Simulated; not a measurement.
These are results of DFT PBE, scalar-relativistic, plane waves, PAW, not measurements. All cells share a 420 eV cutoff and Γ-centred k meshes spaced about 0.3 Å⁻¹ or finer (0.25 for metals, 2π included). No spin polarisation. Cell and atoms relax within the symmetry of the start, first on a coarse mesh.

One candidate of a structure search for SrPd₅ was a random cell (R-3m), with a guessed size:

```cif
data_structure
_symmetry_space_group_name_H-M 'P 1'
_symmetry_Int_Tables_number 1
_cell_length_a 5.3643
_cell_length_b 5.3643
_cell_length_c 5.3643
_cell_angle_alpha 65.880
_cell_angle_beta 65.880
_cell_angle_gamma 65.880
_cell_volume 123.05
loop_
_atom_site_label
_atom_site_type_symbol
_atom_site_fract_x
_atom_site_fract_y
_atom_site_fract_z
_atom_site_occupancy
Sr1 Sr 0.00000 0.00000 0.00000 1
Pd1 Pd 0.00000 0.00000 0.50000 1
Pd2 Pd 0.50000 0.00000 0.00000 1
Pd3 Pd 0.00000 0.50000 0.00000 1
Pd4 Pd 0.71305 0.71305 0.71305 1
Pd5 Pd 0.28695 0.28695 0.28695 1
```

Problem. What does it relax into?

Solution. It goes from R-3m at 20.5 Å³/atom to R-3m at 20.9 Å³/atom. Conventional cell: a = 5.211 Å, c = 15.966 Å. Sr is surrounded by 6 Pd at 3.06 Å and 6 Pd at 3.30 Å; around Pd on a site of symmetry 2/m lie 4 Pd at 2.61 Å, 4 Pd at 2.92 Å and 2 Sr at 3.06 Å; Pd on a site of symmetry 3m is surrounded by 1 Pd at 2.63 Å, 6 Pd at 2.92 Å and 3 Sr at 3.30 Å.

```cif
data_structure
_symmetry_space_group_name_H-M 'P 1'
_symmetry_Int_Tables_number 1
_cell_length_a 6.1137
_cell_length_b 6.1137
_cell_length_c 6.1137
_cell_angle_alpha 50.452
_cell_angle_beta 50.452
_cell_angle_gamma 50.452
_cell_volume 125.16
loop_
_atom_site_label
_atom_site_type_symbol
_atom_site_fract_x
_atom_site_fract_y
_atom_site_fract_z
_atom_site_occupancy
Sr1 Sr 0.00000 0.00000 0.00000 1
Pd1 Pd 0.00000 0.00000 0.50000 1
Pd2 Pd 0.50000 0.00000 0.00000 1
Pd3 Pd 0.00000 0.50000 0.00000 1
Pd4 Pd 0.58242 0.58242 0.58242 1
Pd5 Pd 0.41758 0.41758 0.41758 1
```

Problem. Compare it with the best structure found for SrPd₅ at this level.

Solution. It lies 0.33 eV/atom above the lowest cell, into which a cell as deposited in COD also relaxes. That cell is of the CaCu5 type. Space group P6/mmm (No. 191), hexagonal, a = 5.460 Å, c = 4.434 Å. Around Sr lie 6 Pd at 3.15 Å and 12 Pd at 3.52 Å; Pd on a site of symmetry -6m2 has 6 Pd at 2.72 Å, 3 Sr at 3.15 Å and 3 Pd at 3.15 Å; Pd on a site of symmetry mmm is surrounded by 8 Pd at 2.72–2.73 Å and 4 Sr at 3.52 Å. Counting all near atoms (those within 1.25 times the shortest distance at each site; a plus sign parts nearer from farther groups; a slash parts the counts of unlike sites), the guess's end has Sr 12, Pd 1+6/4+6 and the lowest cell has Sr 6+12, Pd 8/6+6. The lowest cell has 19.1 Å³/atom and no gap on its mesh; the guess's end has none either.

Trial moments fell under 0.15 μB along the way in R-3m; another start might hold them. The guess's end is held by its symmetry and can be a saddle point. Forms with larger cells weren't tried and may lie lower. Some structure types and database cells were kept out of the candidates from the start, so a known form may be missing.

Timing: 6 of the runs behind this (inputs of 6 atoms; 1 unconverged or failed) lasted 62 s to 3.5 min of wall time each (median 1.8 min), on one thread of Intel Xeon at 2.5 GHz (Skylake/Cascade Lake). Among them: PBE single point, 94 s; PBE cell relaxation (4 runs), 62 s to 2.3 min each. Launch command: `dft run input.yaml --threads 1 --pin off --max-ram 2560MiB --backend cpu --events-out ev --progress --plain --runs-dir out`. This isn't a like-for-like benchmark. The hosts were shared, and the program was a development build.
